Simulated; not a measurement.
**Response of TaRu to small distortions**

```yaml
crystal:
  lattice:
    - [3.04096, 0.00000, 0.00000]
    - [0.00000, 3.04096, 0.00000]
    - [0.00000, 0.00000, 3.40983]
  atoms:
    - { symbol: Ta, position: [0.50000, 0.50000, 0.50000] }
    - { symbol: Ru, position: [0.00000, 0.00000, 0.00000] }
```

Atoms are numbered in the order listed.

Structure from Materials Project entry mp-1601 (possibly hypothetical), not relaxed further.

Spin polarisation is left out, and whether a magnetic state lies lower isn't shown here.

Spin–orbit coupling is left out, though it moves levels of the heavy atoms by tenths of an eV or more.

Level of theory: DFT, r2SCAN, all-electron LAPW, scalar-relativistic.

Numerical set-up: a Γ-centred 11×11×10 k mesh, Fermi–Dirac smearing of 0.05 eV, basis error target 0.25 meV/atom, no spin polarisation.

The unchanged cell is at -0.33 GPa, so energy changes include a term −P ΔV where the volume moves.

In a metal, stresses and small energies carry noise from the k mesh.

x, y and z are the Cartesian axes of the cell as listed; fractional coordinates follow a strain, and an engineering shear is twice the off-diagonal strain component.

With x and y strained by -3 %, z held: energy change +55 meV/atom; stress change (xx, yy, zz, yz, xz, xy) 20.29, 20.29, 14.94, 0.00, 0.00, 0.00 GPa, compression positive.

Q: With this change (x and y strained by +3 %, z held), what becomes of the energy and stress?

A: Energy change +51 meV/atom; stress change (xx, yy, zz, yz, xz, xy) -15.68, -15.68, -11.30, 0.00, 0.00, 0.00 GPa, compression positive.

Q: With this change (atom 2 (Ru) moved by (0.0849, 0.0849, 0.0000) Å), what becomes of the energy and stress and forces?

A: Energy change +20 meV/atom; stress change (xx, yy, zz, yz, xz, xy) 0.89, 0.89, 1.44, 0.00, 0.00, 0.21 GPa, compression positive; change of the force on Ru2 (-0.476, -0.476, 0.000) eV/Å.

Q: What force constant does this one finite step give for Ru2 along its displacement (all its periodic images move with it)?

A: k = −ΔF·u/|u|² = 5.61 eV/Å², so the force pulls the atom back.

Cost: 4 timed runs behind this (inputs of 2 atoms) took 41 s to 1.8 min of wall time each, on one thread (processor not recorded). The program was a development build.
